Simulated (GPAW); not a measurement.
Set up this calculation in GPAW 26.7.0, as an ASE script.

| Property | Result |
| --- | --- |
| Task | equation of state |
| Functional | vdW-DF |
| Potentials or basis | GPAW PAW data sets (gpaw-data 1.2.1) |
| Cutoff | 600 eV |
| Basis | pw |
| k mesh | 6 × 6 × 6 |
| Occupations | fermi-dirac, width 0.05 eV |
| Spin | no spin polarisation |
| Maxiter | 150 |
| Eos scales | [0.94, 0.96, 0.98, 1.0, 1.02, 1.04, 1.06] |

The structure of TlCl lies in TlCl.cif:

```cif
data_TlCl
_cell_length_a 3.83400000
_cell_length_b 3.83400000
_cell_length_c 3.83400000
_cell_angle_alpha 90.00000000
_cell_angle_beta 90.00000000
_cell_angle_gamma 90.00000000
_space_group_name_H-M_alt 'P1'
_space_group_name_Hall 'P 1'
_space_group_IT_number 1
loop_
_space_group_symop_operation_xyz
'x,y,z'
loop_
_atom_site_label
_atom_site_type_symbol
_atom_site_symmetry_multiplicity
_atom_site_Wyckoff_symbol
_atom_site_fract_x
_atom_site_fract_y
_atom_site_fract_z
_atom_site_occupancy
Tl1 Tl 1 a 0.0000000000 0.0000000000 0.0000000000 1
Cl1 Cl 1 a 0.5000000000 0.5000000000 0.5000000000 1
```

One way to write it, as run:

run.py

```python
from ase.eos import EquationOfState
from ase.io import Trajectory, read
from ase.units import GPa
from gpaw import GPAW, PW

atoms = read('TlCl.cif')

traj = Trajectory('eos.traj', 'w')
volumes, energies = [], []
for x in [0.94, 0.96, 0.98, 1.0, 1.02, 1.04, 1.06]:
    a = atoms.copy()
    a.set_cell(atoms.cell * x**(1 / 3), scale_atoms=True)
    calc = GPAW(mode=PW(600),
                xc={'name': 'vdW-DF', 'backend': 'libvdwxc'},
                kpts={'size': (6, 6, 6), 'gamma': True},
                occupations={'name': 'fermi-dirac', 'width': 0.05},
                nbands=19,
                convergence={'density': 1e-05, 'energy': 1e-05},
                maxiter=150,
                txt=f'eos-{x:.2f}.txt')
    a.calc = calc
    energies.append(a.get_potential_energy(force_consistent=True))
    volumes.append(a.get_volume())
    calc.write(f'eos-{x:.2f}.gpw')
    traj.write(a)
    print(f'{x:.2f} {volumes[-1]:10.4f} A^3 {energies[-1]:14.6f} eV', flush=True)

v0, e0, B = EquationOfState(volumes, energies, eos='birchmurnaghan').fit()
print(f'V0 = {v0:.4f} A^3, E0 = {e0:.6f} eV, B0 = {B / GPa:.2f} GPa')
```

Potentials or basis: GPAW PAW data sets (gpaw-data 1.2.1), pw.

Run with:

```sh
$ OMP_NUM_THREADS=1 python run.py
```

It gave:

```
Equilibrium volume : 31.72 Å³/atom (rough: see the caveat)
Bulk modulus       : 21 GPa (rough)
```

Caveat: the minimum lies near or beyond the end of the volumes run; the PAW data sets were made with another functional, which shifts forces and pressure a little.

Run time: 120 s on 1 thread of AMD EPYC 7R43 64-Core Processor (Zen 3), on a shared host, peak memory 0.29 GiB.
